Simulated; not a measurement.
## MgO2: the effect of functional

Crystal: MgO2.

```xyz
3
Lattice="1.6048 0.9265 3.4940 -1.6048 0.9265 3.4940 0.0000 -1.8530 3.4940" Properties=species:S:1:pos:R:3 pbc="T T T"
Mg    0.0000    0.0000    0.0000
O     0.0000    0.0000    5.9874
O     0.0000    0.0000    4.4945
```

The cell comes from a database or a generator and needn't be the stable form of this composition.

Alike in all runs:

* Program: an electronic-structure code
* Task: band structure
* Potentials or basis: all-electron LAPW, scalar-relativistic
* Basis error allowed: 0.002 eV/atom
* k mesh: 10 × 10 × 10
* Occupations: fermi-dirac, width 0.05 eV
* Spin: no spin polarisation

```tsv
functional	cutoff	gap on the mesh (eV)	pressure (GPa)	largest force (eV/Å)
PBEsol	552 eV (chosen from the basis error)	2.24	-4.8	0.30
LDA	553 eV (chosen from the basis error)	2.19	-9.9	0.42
r2SCAN	553 eV (chosen from the basis error)	?	?	?
```

Task: What does the run with functional r2SCAN give?

Result: gap on the mesh 2.94 eV; pressure -5.3 GPa; largest force 0.15 eV/Å.

A k mesh can miss the band edges.

Runs at the PBE level aren't shown here.

Wall times with 3 atoms in the input: LDA band structure, 15 s; PBEsol band structure, 15 s; r2SCAN band structure, 16 s. They ran on 2 threads of Arm Neoverse V2. The times give a sense of scale, and aren't a controlled comparison. The hosts were shared with other jobs. The program was a development build.
